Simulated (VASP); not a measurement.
Crystal: ZrO2.

```
Zr O
1.0
     5.42060    0.00000    0.00000
    -1.93807    5.06841    0.00000
    -1.70992   -2.48582    4.88659
Zr O
3 6
Direct
  0.50000 0.00000 0.00000
  0.68254 0.81711 0.49966
  0.31746 0.18289 0.50034
  0.32644 0.82661 0.23045
  0.87397 0.03165 0.28554
  0.46460 0.62533 0.71211
  0.12603 0.96835 0.71446
  0.53540 0.37467 0.28789
  0.67356 0.17339 0.76955
```

The cell comes from a database or a generator and needn't be the stable form of this composition.

Base run:

```yaml
Program: VASP 6.6.1
Functional: LDA
Potentials_or_basis: VASP PAW LDA potentials, release 64 (Zr_sv, O)
Cutoff: 520 eV
k_mesh: 5 × 5 × 5
Occupations: fermi-dirac, width 0.05 eV
Spin: no spin polarisation
```

Its results: band gap on the k mesh 3.99 eV, indirect (least direct gap 4.35 eV).

**Question.** The run is repeated on the same cell with these changes: functional from LDA to PBE; potentials or basis from VASP PAW LDA potentials, release 64 (Zr_sv, O) to VASP PAW PBE potentials, release 64 (Zr_sv, O). What comes out?

**Answer.** Band gap on the k mesh 4.09 eV, indirect (least direct gap 4.45 eV).

A k mesh can miss the band edges.

Wall time of the runs with 9 atoms in the input: LDA band structure, 35 min; PBE band structure, 41 min. They ran on one MPI rank of Intel Xeon Platinum 8175M (Skylake/Cascade Lake). Launch command: `mpirun -np 1 vasp_std > vasp.out`. The times give a sense of scale, and aren't a controlled comparison. The hosts were shared with other jobs.
